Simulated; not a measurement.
# Z2 indices of CuAgO₂ (computed with an electronic-structure code)

Space group C2/m (No. 12), 4 atoms in the cell of the first input below: a = 3.368 Å, b = 3.368 Å, c = 5.832 Å, α = 106.63°, β = 106.63°, γ = 49.40°.

The structure is a measured one, not always of the ambient phase, with its volume kept and shape and atoms relaxed (pressure 4.3 GPa with this functional, without spin–orbit coupling). Functional: PBE.

Input:

```yaml
crystal:
  lattice:
    - [3.0595028306, -1.4071495149, -0.0028149241]
    - [3.0595028306, 1.4071495149, -0.0028149241]
    - [-1.8316622935, 0.0, 5.5370081496]
  atoms:
    - { symbol: Cu, position: [0.5, 0.5, 0.5] }
    - { symbol: Ag, position: [0.0, 0.0, 0.0] }
    - { symbol: O, position: [0.1400682349, 0.1400682349, 0.7068596643] }
    - { symbol: O, position: [0.8599317651, 0.8599317651, 0.2931403357] }
basis:
  ecutwfc: 420
  ecutrho_ratio: 4
kpoints:
  mp_grid: { grid: [8, 8, 4] }
hamiltonian:
  xc: pbe
scf:
  occupations: { method: gaussian, width: 0.05 }
output:
  forces: true
  stress: true
  eigenvalues: true
  populations: true
  topological_invariants: true
magnetization:
  noncollinear: true
  spin_orbit: true
```

```bash
dft run input.yaml --threads 4 --pin off --max-ram 9216MiB --backend cpu --events-out ev --progress --plain --runs-dir out
```

Time: 4.2 min on 4 threads of Arm Neoverse V1 (shared host), peak memory 1.7 GiB.

Without spin–orbit coupling the gap on a 14×14×6 mesh is 0.00 eV (the bands touch or overlap there). With it, in a separate run (self-consistent on 10×10×6, bands on 16×16×8), the bands overlap in energy by 0.22 eV (an overlap on a mesh is a lower bound, as the extrema may lie between its points). The indices are those of the lowest 50 bands, and their direct separation from the next band is open.

Odd-parity bands among them at the eight time-reversal-invariant momenta (inversion centre at 0.000 0.000 0.000):

```json
{"k": "0.0 0.0 0.0", "odd bands": "20"}
{"k": "0.0 0.0 0.5", "odd bands": "24"}
{"k": "0.0 0.5 0.0", "odd bands": "24"}
{"k": "0.0 0.5 0.5", "odd bands": "20"}
{"k": "0.5 0.0 0.0", "odd bands": "24"}
{"k": "0.5 0.0 0.5", "odd bands": "20"}
{"k": "0.5 0.5 0.0", "odd bands": "20"}
{"k": "0.5 0.5 0.5", "odd bands": "24"}
```

Problem. What are the Z2 indices by the rule of Fu and Kane?

Solution. Each Kramers pair counts once, so δ = (−1)^(odd bands / 2): +, +, +, +, +, +, +, +. The product of all eight gives ν0, the products over the planes k_i = 1/2 the weak indices: (0;000). The Wilson-loop planes give (0;000).

Problem. The cell is scaled in volume by 0.96 and 1.05 with the atoms carried along. Do the indices change?

Solution. No.

| volume ratio | pressure with spin–orbit coupling (GPa) | smallest direct separation sampled (eV) | at k | separation | Z2 |
| --- | --- | --- | --- | --- | --- |
| 0.96 | 11.2 | 0.089 | 0.23 0.80 0.47 | open | (0;000) |
| 1.00 | 4.3 | 0.087 | 0.21 0.78 0.48 | open | (0;000) |
| 1.05 | -2.4 | 0.085 | 0.21 0.78 0.48 | open | (0;000) |

Caveats: Z2 indices don't see topology that rests on crystal symmetry, and an even number of inversions cancels; an overlap this small can be the functional's gap error, so the crystal may be a narrow-gap semiconductor; atoms feel forces of up to 0.34 eV/Å at volume ratio 0.96; atoms feel forces of up to 0.35 eV/Å at volume ratio 1.05; bands overlap in energy, so the bands counted are not the filled states; the cell shown stands at 4.3 GPa, so it isn't this functional's equilibrium; the k-mesh was not tested.

The bands counted are trivial in both the strong and weak Z2 sense, and the alternation between 20 and 24 odd bands is no sign of band inversion. Copper sits half a cell diagonal from the inversion centre on silver, so its orbitals change parity label at half of the invariant momenta. This shifts the count by an even number of Kramers pairs and leaves every δ positive.

The counts also suggest that the first band left out has the parity of a copper-centred d state at all eight momenta. That fits an empty Cu d–O p antibonding band, close to the ionic picture of monovalent silver and low-spin trivalent copper, though strong covalency probably puts much of the hole on oxygen.

The smallest sampled separation hardly changes with volume and stays open, so nothing here points to a nearby band exchange. Whether spin–orbit coupling or ordinary hybridisation opens that separation can't be told from these data, since no direct separation is given without the coupling.
